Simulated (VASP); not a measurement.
# FeS₂: DFT+U ground state, by Hubbard U and LDAUTYPE

FeS₂, Pnnm (no. 58), 6 atoms in the cell.

| Hubbard U (eV) | LDAUTYPE | Hund's J (eV) | Form of DFT+U | Gap (eV) | Largest site moment (muB) | Time (s) |
|---|---|---|---|---|---|---|
| Fe shell d, U 5 | 1 | 1 | Liechtenstein, U + J and J | 0.00 | 2.70 | 123 |
| Fe shell d, U 4 | 1 | – | Liechtenstein, J = 0 | 0.00 | 2.91 | 91 |
| Fe shell d, U 5 | 2 | 1 | Dudarev, U + J and J | 0.00 | 2.91 | 86 |
| Fe shell d, U 4 | 2 | – | Dudarev, U alone | 0.00 | 2.91 | 114 |
| Fe shell d, U 4, S shell p, U 2 | 2 | – | Dudarev, U on the anion p shell too | 0.00 | 2.73 | 90 |
| Fe shell d, U 5 | 4 | 1 | type 4, U + J and J | 0.00 | 2.94 | 88 |
| – | – | – | none | 0.82 | 0.00 | 62 |

Limits: The cell is the same for all forms and was relaxed for none; total energies under different U or different forms can't be compared; one set of starting moments was run, so another spin state or magnetic order may lie lower.

## Input of the first row

INCAR:
```
ALGO = Normal
AMIX = 0.2
AMIX_MAG = 0.8
BMIX = 1E-4
BMIX_MAG = 1E-4
EDIFF = 1E-6
ENCUT = 520
GGA = PE
ISIF = 2
ISMEAR = 0
ISPIN = 2
LASPH = True
LCHARG = False
LDAU = True
LDAUJ = 1 0
LDAUL = 2 -1
LDAUPRINT = 1
LDAUTYPE = 1
LDAUU = 5 0
LMAXMIX = 4
LORBIT = 11
LREAL = False
LWAVE = False
MAGMOM = 4 -4 0 0 0 0
NELM = 200
PREC = Accurate
SIGMA = 0.05
```

KPOINTS:
```
k-points
0
Gamma
  5 4 7
```

POSCAR:
```
FeS2
1.0
    4.4400000000      0.0000000000      0.0000000000
    0.0000000000      5.3900000000      0.0000000000
    0.0000000000      0.0000000000      3.3700000000
Fe S
2 4
Direct
    0.5000000000      0.5000000000      0.5000000000
    0.0000000000      0.0000000000      0.0000000000
    0.7030000000      0.1250000000      0.5000000000
    0.7970000000      0.6250000000      0.0000000000
    0.2970000000      0.8750000000      0.5000000000
    0.2030000000      0.3750000000      0.0000000000
```

Commands:
```
cat potpaw_PBE.64/Fe/POTCAR potpaw_PBE.64/S/POTCAR > POTCAR
mpirun -np 4 vasp_std > vasp.out
```

Changes of the last row against the first:
```
- LDAU = True
- LDAUTYPE = 1
- LDAUL = 2 -1
- LDAUU = 5 0
- LDAUJ = 1 0
- LDAUPRINT = 1
```

VASP 6.6.1 took 123 s on 4 cores (AMD EPYC 7R13 (Zen 3)), a shared host.
